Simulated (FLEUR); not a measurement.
# ScS (Fm-3m) in FLEUR: a series of runs

Aim: see how the results for ScS move with the level of theory and the settings. Levels: PBE, LDA (Perdew-Zunger)+U, revPBE. Tasks: single point.

Program: FLEUR MaX-R8.1 (later development tree). These are calculated values, not measurements. Logs are shortened: lines on timing, memory, paths and dates and some standing lists are left out, and cuts for length are marked.

## Step 1: Starting point

Symmetry: Fm-3m, No. 225, cubic system. The conventional cell has a = 5.166 Å, b = 5.166 Å, c = 5.166 Å, α = 90.00°, β = 90.00°, γ = 90.00°. Around Sc (site symmetry m-3m) lie 6 S at 2.58 Å. Around S (site symmetry m-3m) lie 6 Sc at 2.58 Å.

## Step 2: Single point, PBE, collinear spin, ferromagnetic start

Input file inp.xml:

```xml
<?xml version="1.0" encoding="UTF-8" standalone="no"?>
<fleurInput fleurInputVersion="0.39">
   <comment>
      ScS                                                                                                 
   </comment>
   <calculationSetup>
      <cutoffs Kmax="4.0" Gmax="20.0" GmaxXC="20.0" numbands="0"/>
      <scfLoop itmax="60" minDistance="0.00001" maxIterBroyd="15" imix="Anderson" alpha="0.05" precondParam="0.0" spinf="2.0" sdNocoIR="T"/>
      <coreElectrons ctail="T" frcor="F" kcrel="0" coretail_lmax="0"/>
      <xcFunctional name="pbe" relativisticCorrections="F"/>
      <magnetism jspins="2"/>
      <soc l_soc="F" theta="0.0" phi="0.0" spav="F"/>
      <expertModes spex="0" secvar="F"/>
      <geometryOptimization l_f="F" forcealpha="1.0" forcemix="BFGS" epsdisp="0.00001" epsforce="0.00001"/>
      <ldaU l_linMix="F" mixParam="0.05" spinf="1.0"/>
   </calculationSetup>
   <cell>
      <bzIntegration valenceElectrons="17.0" mode="hist" fermiSmearingEnergy="0.00183747">
         <kPointListSelection listName="default-1"/>
         <!-- k-points included here -->
         <xi:include xmlns:xi="http://www.w3.org/2001/XInclude" href="kpts.xml"> </xi:include>
      </bzIntegration>
      <!-- symmetry operations included here -->
      <xi:include xmlns:xi="http://www.w3.org/2001/XInclude" href="sym.xml"> </xi:include>
      <bulkLattice scale="1.0">
         <bravaisMatrix>
            <row-1>    0.0000000000000000     4.8811625798418001     4.8811625798418001</row-1>
            <row-2>    4.8811625798418001     0.0000000000000000     4.8811625798418001</row-2>
            <row-3>    4.8811625798418001     4.8811625798418001     0.0000000000000000</row-3>
         </bravaisMatrix>
      </bulkLattice>
   </cell>
   <atomSpecies>
      <species name="Scandium (.501" element="Sc" atomicNumber="21">
         <mtSphere radius="2.4" gridPoints="793" logIncrement="0.015"/>
         <atomicCutoffs lmax="7" lnonsphr="5"/>
         <electronConfig flipSpins="F">
            <coreConfig>(1s1/2) (2s1/2) (2p1/2) (2p3/2)</coreConfig>
            <valenceConfig>(3s1/2) (3p1/2) (3p3/2) (4s1/2) (3d3/2) (3d5/2)</valenceConfig>
            <stateOccupation state="(3d3/2)" spinUp="0.2" spinDown="0.2"/>
            <stateOccupation state="(3d5/2)" spinUp="0.5505" spinDown="0.0495"/>
         </electronConfig>
         <energyParameters s="4" p="4" d="3" f="4"/>
         <lo type="SCLO" l="0" n="3" eDeriv="0"/>
         <lo type="SCLO" l="1" n="3" eDeriv="0"/>
         <lo type="SCLO" l="1" n="3" eDeriv="1"/>
         <lo type="SCLO" l="2" n="3" eDeriv="2"/>
         <lo type="SCLO" l="3" n="4" eDeriv="2"/>
      </species>
      <species name="Sulfur (S)" element="S" atomicNumber="16">
         <mtSphere radius="2.12" gridPoints="701" logIncrement="0.017"/>
         <atomicCutoffs lmax="6" lnonsphr="4"/>
         <electronConfig flipSpins="F">
            <coreConfig>(1s1/2) (2s1/2) (2p1/2) (2p3/2)</coreConfig>
            <valenceConfig>(3s1/2) (3p1/2) (3p3/2)</valenceConfig>
            <stateOccupation state="(3p1/2)" spinUp="0.666667" spinDown="0.666667"/>
            <stateOccupation state="(3p3/2)" spinUp="1.333333" spinDown="1.333333"/>
         </electronConfig>
         <energyParameters s="3" p="3" d="3" f="4"/>
         <lo type="SCLO" l="0" n="3" eDeriv="2"/>
         <lo type="SCLO" l="1" n="3" eDeriv="2"/>
         <lo type="SCLO" l="2" n="3" eDeriv="2"/>
         <lo type="SCLO" l="3" n="4" eDeriv="2"/>
      </species>
   </atomSpecies>
   <atomGroups>
      <atomGroup species="Scandium (.501">
         <relPos label="                   1">1.000/2.000 1.000/2.000 1.000/2.000</relPos>
         <force calculate="T" relaxXYZ="TTT"/>
      </atomGroup>
      <atomGroup species="Sulfur (S)">
         <relPos label="                   2">.0000000000 .0000000000 .0000000000</relPos>
         <force calculate="T" relaxXYZ="TTT"/>
      </atomGroup>
   </atomGroups>
   <output dos="F" band="F" slice="F">
      <checks vchk="F" cdinf="F"/>
      <bandDOS minEnergy="-.5*Htr" maxEnergy="0.5*Htr" sigma="0.015" storeEVData="T"/>
      <vacuumDOS vacdos="F" integ="F" star="F" nstars="0" locx1="0.0" locy1="0.0" locx2="0.0" locy2="0.0" nstm="0" tworkf="0.0"/>
      <unfoldingBand unfoldBand="F" supercellX="1" supercellY="1" supercellZ="1"/>
      <plotting iplot="0" polar="F">
         <plot TwoD="T" vec1="  1.0  0.0  0.0" vec2="  0.0  1.0  0.0" vec3="  0.0  0.0  1.0" zero="  0.0  0.0  0.0" file="plot"/>
      </plotting>
      <chargeDensitySlicing numkpt="0" minEigenval="0.0" maxEigenval="0.0" nnne="0" pallst="F"/>
      <specialOutput eonly="F"/>
      <moessbauerParams electricFieldGradient="T" isomerShift="T" coreHyperfine="T" valenceHyperfine="T"/>
      <magneticCircularDichroism mcd="F" energyLo="-10.0" energyUp="0.0"/>
   </output>
  <!-- We include the file relax.xml here to enable relaxations (see documentation) -->
  <xi:include xmlns:xi="http://www.w3.org/2001/XInclude" href="relax.xml"> <xi:fallback/> </xi:include>
</fleurInput>
```

Input file crystal.txt:

```
ScS
&input cartesian=F /
0.0000000000  2.5830000000  2.5830000000
2.5830000000  0.0000000000  2.5830000000
2.5830000000  2.5830000000  0.0000000000
1.8897261246
1.0 1.0 1.0

2
21 0.5000000000  0.5000000000  0.5000000000 : 0.501
16 0.0000000000  0.0000000000  0.0000000000

&kpt div1=9 div2=9 div3=9 gamma=T /
```

Potentials or basis: all-electron, FLAPW.

On the command line:

```
> inpgen -f crystal.txt -profile fast
> # inp.xml edited to the form shown
> fleur_MPI
```

The program printed:

```text
Welcome to FLEUR        (www.flapw.de)
      MaX-Release 8.1          (www.max-centre.eu)

 ========== k-point set info ==========
 Selected k-point list: default-1
 k-point list type: mesh
 9 x 9 x 9
 Number of k points: 35

 ------------Calculation Setup---------------------------
 Number of MPI-tasks      :            1
 Number of PE/node        :            1
 Number of OMP-threads    :            1
 Most efficient MPI parallelization for:
           1           5           7          35
 Additional eigenvalue parallelization possible
 Number of basis functions:          335
 Approximate size of matrices (H+S) per k-point:         0.002 GB
 --------------------------------------------------------
 Iteration:     1   Distance:       5.77761301 me/bohr^3
 Iteration:     2   Distance:       5.15174850 me/bohr^3
 Iteration:     3   Distance:       2.53219431 me/bohr^3
 Iteration:     4   Distance:       1.55199354 me/bohr^3
 Iteration:     5   Distance:       0.68971263 me/bohr^3
 Iteration:     6   Distance:       0.66839318 me/bohr^3
 Iteration:     7   Distance:       0.32605994 me/bohr^3
 Iteration:     8   Distance:       0.18634205 me/bohr^3
 Iteration:     9   Distance:       0.14159921 me/bohr^3
 Iteration:    10   Distance:       0.01399694 me/bohr^3
 Iteration:    11   Distance:       0.01030216 me/bohr^3
 Iteration:    12   Distance:       0.00238646 me/bohr^3
 Iteration:    13   Distance:       0.00070338 me/bohr^3
 Iteration:    14   Distance:       0.00028910 me/bohr^3
 Iteration:    15   Distance:       0.00004028 me/bohr^3
 Iteration:    16   Distance:       0.00003581 me/bohr^3
 Iteration:    17   Distance:       0.00002135 me/bohr^3
 Iteration:    18   Distance:       0.00001021 me/bohr^3
 Iteration:    19   Distance:       0.00000449 me/bohr^3

 ********************************************************************
 Run finished successfully
 Stop message:
   all done
 ********************************************************************
```

It took 43 s on 1 thread of Arm Neoverse V1, shared host; peak memory 0.1 GiB.

What came out:

```
Free energy                                           : -31662.2126 eV
Band gap on the k mesh                                : none (metal or under the smearing width)
Net moment                                            : 0.00 μB per cell
Valence electrons inside the program's atomic spheres : Sc 9.24; S 4.43 (radii Sc 2.4, S 2.12 bohr)
```

Levels at points of the mesh, in eV from the Fermi level:
Spin up:
```tsv
k point	band 6	band 7	band 8	band 9	band 10	band 11	band 12	band 13
(0.00, 0.00, 0.00)	-3.00	-3.00	-3.00	-0.32	-0.32	-0.32	0.19	0.19
```
Spin down:
```tsv
k point	band 5	band 6	band 7	band 8	band 9	band 10	band 11	band 12	band 13	band 14
(0.00, 0.00, 0.00)	-15.61	-3.00	-3.00	-3.00	-0.32	-0.32	-0.32	0.19	0.19	2.67
```

Core levels (eV from the Fermi level):
```csv
atom,levels
1 Sc,"1s1/2 -4391.8, 2s1/2 -469.4, 2p1/2 -386.5, 2p3/2 -381.8"
2 S,"1s1/2 -2400.8, 2s1/2 -207.0, 2p1/2 -152.6, 2p3/2 -151.3"
```

## Step 3: Single point, LDA (Perdew-Zunger)+U (cell strained at random at fixed volume)

Edit inp.xml of step 2 so:

```diff
@@ -6,7 +6,7 @@
    <calculationSetup>
-      <cutoffs Kmax="4.0" Gmax="20.0" GmaxXC="20.0" numbands="0"/>
-      <scfLoop itmax="60" minDistance="0.00001" maxIterBroyd="15" imix="Anderson" alpha="0.05" precondParam="0.0" spinf="2.0" sdNocoIR="T"/>
+      <cutoffs Kmax="4.01" Gmax="12.4" GmaxXC="12.4" numbands="0"/>
+      <scfLoop itmax="100" minDistance="0.0002" maxIterBroyd="50" imix="Anderson" alpha="0.05" precondParam="0.0" spinf="2.0" sdNocoIR="T"/>
       <coreElectrons ctail="T" frcor="F" kcrel="0" coretail_lmax="0"/>
-      <xcFunctional name="pbe" relativisticCorrections="F"/>
-      <magnetism jspins="2"/>
+      <xcFunctional name="pz" relativisticCorrections="F"/>
+      <magnetism jspins="1"/>
       <soc l_soc="F" theta="0.0" phi="0.0" spav="F"/>
@@ -17,3 +17,3 @@
    <cell>
-      <bzIntegration valenceElectrons="17.0" mode="hist" fermiSmearingEnergy="0.00183747">
+      <bzIntegration valenceElectrons="17.0" mode="gauss" fermiSmearingEnergy="0.00183747">
          <kPointListSelection listName="default-1"/>
@@ -26,5 +26,5 @@
          <bravaisMatrix>
-            <row-1>    0.0000000000000000     4.8811625798418001     4.8811625798418001</row-1>
-            <row-2>    4.8811625798418001     0.0000000000000000     4.8811625798418001</row-2>
-            <row-3>    4.8811625798418001     4.8811625798418001     0.0000000000000000</row-3>
+            <row-1>   -0.0564687960552972     4.9387009608836205     4.8004731640475038</row-1>
+            <row-2>    4.9129666705188173     0.0023073555981366     4.7416970123940709</row-2>
+            <row-3>    4.9305354542992239     4.8974935930105925    -0.0152614281822696</row-3>
          </bravaisMatrix>
@@ -33,5 +33,5 @@
    <atomSpecies>
-      <species name="Scandium (.501" element="Sc" atomicNumber="21">
-         <mtSphere radius="2.4" gridPoints="793" logIncrement="0.015"/>
-         <atomicCutoffs lmax="7" lnonsphr="5"/>
+      <species name="Scandium (Sc)" element="Sc" atomicNumber="21">
+         <mtSphere radius="2.35" gridPoints="777" logIncrement="0.015"/>
+         <atomicCutoffs lmax="9" lnonsphr="7"/>
          <electronConfig flipSpins="F">
@@ -39,6 +39,7 @@
             <valenceConfig>(3s1/2) (3p1/2) (3p3/2) (4s1/2) (3d3/2) (3d5/2)</valenceConfig>
-            <stateOccupation state="(3d3/2)" spinUp="0.2" spinDown="0.2"/>
-            <stateOccupation state="(3d5/2)" spinUp="0.5505" spinDown="0.0495"/>
+            <stateOccupation state="(3d3/2)" spinUp="0.200000" spinDown="0.200000"/>
+            <stateOccupation state="(3d5/2)" spinUp="0.300000" spinDown="0.300000"/>
          </electronConfig>
          <energyParameters s="4" p="4" d="3" f="4"/>
+         <ldaU l="2" U="4" J="0.9" l_amf="F"/>
          <lo type="SCLO" l="0" n="3" eDeriv="0"/>
@@ -46,3 +47,2 @@
          <lo type="SCLO" l="1" n="3" eDeriv="1"/>
-         <lo type="SCLO" l="2" n="3" eDeriv="2"/>
          <lo type="SCLO" l="3" n="4" eDeriv="2"/>
@@ -50,4 +50,4 @@
       <species name="Sulfur (S)" element="S" atomicNumber="16">
-         <mtSphere radius="2.12" gridPoints="701" logIncrement="0.017"/>
-         <atomicCutoffs lmax="6" lnonsphr="4"/>
+         <mtSphere radius="2.07" gridPoints="685" logIncrement="0.017"/>
+         <atomicCutoffs lmax="8" lnonsphr="6"/>
          <electronConfig flipSpins="F">
@@ -66,3 +66,3 @@
    <atomGroups>
-      <atomGroup species="Scandium (.501">
+      <atomGroup species="Scandium (Sc)">
          <relPos label="                   1">1.000/2.000 1.000/2.000 1.000/2.000</relPos>
```

Input file crystal.txt:

```
ScS
&input cartesian=F /
-0.0298820000  2.6134480000  2.5403010000
2.5998300000  0.0012210000  2.5091980000
2.6091270000  2.5916420000  -0.0080760000
1.8897261246
1.0 1.0 1.0

2
21 0.5000000000  0.5000000000  0.5000000000
16 0.0000000000  0.0000000000  0.0000000000

&kpt div1=6 div2=6 div3=6 gamma=T /
```

Potentials or basis: all-electron, FLAPW.

On the command line:

```
> inpgen -f crystal.txt -profile fastHighL
> # inp.xml edited to the form shown
> fleur_MPI
```

Run time: 51 s. Hardware: 1 thread of Arm Neoverse V1, shared host; peak memory 0.1 GiB.

It converged, with:

| Item | Value |
| --- | --- |
| Free energy | -31581.9547 eV |
| Valence electrons inside the program's atomic spheres | Sc 9.10; S 4.27 (radii Sc 2.35, S 2.07 bohr) |

Levels at points of the mesh, in eV from the Fermi level:
```csv
k point,band 5,band 6,band 7,band 8,band 9,band 10,band 11,band 12
"(0.00, 0.00, 0.00)",-15.81,-3.29,-3.20,-3.15,-0.48,-0.37,-0.12,0.22
"(0.00, 0.00, 0.50)",-14.33,-7.85,-5.21,-5.10,1.87,1.91,1.98,2.18
"(0.00, 0.50, 0.00)",-14.31,-7.85,-5.23,-5.16,1.83,1.88,2.05,2.20
"(0.00, 0.50, 0.50)",-14.60,-6.79,-4.48,-4.37,-2.33,1.16,2.42,2.50
"(0.50, 0.00, 0.00)",-14.37,-7.87,-5.10,-5.06,1.87,1.95,2.00,2.10
"(0.50, 0.00, 0.50)",-14.59,-6.75,-4.54,-4.37,-2.33,1.17,2.42,2.52
"(0.50, 0.50, 0.00)",-14.53,-6.60,-4.64,-4.57,-2.34,1.28,2.37,2.52
"(0.50, 0.50, 0.50)",-14.32,-7.85,-5.24,-5.13,1.88,1.90,1.98,2.19
```

Eigenvalues of the final occupation matrices:
| site | spin | trace | eigenvalues |
| --- | --- | --- | --- |
| atom type 1 | 1 | 0.94 | 0.17 0.18 0.19 0.19 0.21 |

Core levels (eV from the Fermi level):
| atom | levels |
| --- | --- |
| 1 Sc | 1s1/2 -4380.6, 2s1/2 -469.0, 2p1/2 -387.2, 2p3/2 -382.6 |
| 2 S | 1s1/2 -2392.0, 2s1/2 -206.1, 2p1/2 -152.6, 2p3/2 -151.3 |

## Step 4: Single point, revPBE (cell strained at random at fixed volume)

Edit inp.xml of step 3 so:

```diff
@@ -6,6 +6,6 @@
    <calculationSetup>
-      <cutoffs Kmax="4.01" Gmax="12.4" GmaxXC="12.4" numbands="0"/>
-      <scfLoop itmax="100" minDistance="0.0002" maxIterBroyd="50" imix="Anderson" alpha="0.05" precondParam="0.0" spinf="2.0" sdNocoIR="T"/>
+      <cutoffs Kmax="3.97" Gmax="12.3" GmaxXC="12.3" numbands="0"/>
+      <scfLoop itmax="60" minDistance="0.00001" maxIterBroyd="15" imix="Anderson" alpha="0.05" precondParam="0.0" spinf="2.0" sdNocoIR="T"/>
       <coreElectrons ctail="T" frcor="F" kcrel="0" coretail_lmax="0"/>
-      <xcFunctional name="pz" relativisticCorrections="F"/>
+      <xcFunctional name="rpbe" relativisticCorrections="F"/>
       <magnetism jspins="1"/>
@@ -26,5 +26,5 @@
          <bravaisMatrix>
-            <row-1>   -0.0564687960552972     4.9387009608836205     4.8004731640475038</row-1>
-            <row-2>    4.9129666705188173     0.0023073555981366     4.7416970123940709</row-2>
-            <row-3>    4.9305354542992239     4.8974935930105925    -0.0152614281822696</row-3>
+            <row-1>   -0.0367211580532272     4.8817143798701830     5.0268566845962104</row-1>
+            <row-2>    4.8198749821687725    -0.0060546825032184     4.9961883193200771</row-2>
+            <row-3>    4.7690715850350260     4.8002445071864273     0.0447487146305280</row-3>
          </bravaisMatrix>
@@ -34,3 +34,3 @@
       <species name="Scandium (Sc)" element="Sc" atomicNumber="21">
-         <mtSphere radius="2.35" gridPoints="777" logIncrement="0.015"/>
+         <mtSphere radius="2.37" gridPoints="783" logIncrement="0.015"/>
          <atomicCutoffs lmax="9" lnonsphr="7"/>
@@ -43,3 +43,2 @@
          <energyParameters s="4" p="4" d="3" f="4"/>
-         <ldaU l="2" U="4" J="0.9" l_amf="F"/>
          <lo type="SCLO" l="0" n="3" eDeriv="0"/>
@@ -47,2 +46,3 @@
          <lo type="SCLO" l="1" n="3" eDeriv="1"/>
+         <lo type="SCLO" l="2" n="3" eDeriv="2"/>
          <lo type="SCLO" l="3" n="4" eDeriv="2"/>
@@ -50,3 +50,3 @@
       <species name="Sulfur (S)" element="S" atomicNumber="16">
-         <mtSphere radius="2.07" gridPoints="685" logIncrement="0.017"/>
+         <mtSphere radius="2.09" gridPoints="691" logIncrement="0.017"/>
          <atomicCutoffs lmax="8" lnonsphr="6"/>
```

Input file crystal.txt:

```
ScS
&input cartesian=F /
-0.0194320000  2.5832920000  2.6600980000
2.5505680000  -0.0032040000  2.6438690000
2.5236840000  2.5401800000  0.0236800000
1.8897261246
1.0 1.0 1.0

2
21 0.5000000000  0.5000000000  0.5000000000
16 0.0000000000  0.0000000000  0.0000000000

&kpt div1=6 div2=6 div3=6 gamma=T /
```

On the command line:

```
> inpgen -f crystal.txt -profile fastHighL
> # inp.xml edited to the form shown
> fleur_MPI
```

It took 55 s on 1 thread of Arm Neoverse V1, shared host; peak memory 0.1 GiB.

The run converged. Its results:

```
Free energy                                           : -31667.6782 eV
Valence electrons inside the program's atomic spheres : Sc 9.18; S 4.34 (radii Sc 2.37, S 2.09 bohr)
```

Levels at points of the mesh, in eV from the Fermi level:
```
           k point  band 5  band 6  band 7  band 8  band 9  band 10  band 11  band 12
(0.00, 0.00, 0.00)  -15.65   -3.12   -3.06   -2.95   -0.52    -0.31    -0.15     0.08
(0.00, 0.00, 0.50)  -14.18   -7.57   -5.18   -5.13    1.73     1.85     2.10     2.23
(0.00, 0.50, 0.00)  -14.23   -7.58   -5.13   -4.98    1.73     1.77     2.05     2.32
(0.00, 0.50, 0.50)  -14.48   -6.38   -4.44   -4.28   -2.23     1.07     2.22     2.34
(0.50, 0.00, 0.00)  -14.26   -7.60   -5.05   -4.94    1.69     1.77     2.01     2.39
(0.50, 0.00, 0.50)  -14.49   -6.42   -4.36   -4.29   -2.23     1.04     2.20     2.36
(0.50, 0.50, 0.00)  -14.55   -6.57   -4.27   -4.08   -2.23     0.97     2.28     2.31
(0.50, 0.50, 0.50)  -14.22   -7.59   -5.13   -5.01    1.65     1.81     2.10     2.33
```

Core levels (eV from the Fermi level):
```
atom                                                   levels
1 Sc  1s1/2 -4392.5, 2s1/2 -469.7, 2p1/2 -386.5, 2p3/2 -381.9
 2 S  1s1/2 -2401.3, 2s1/2 -207.2, 2p1/2 -152.6, 2p3/2 -151.4
```
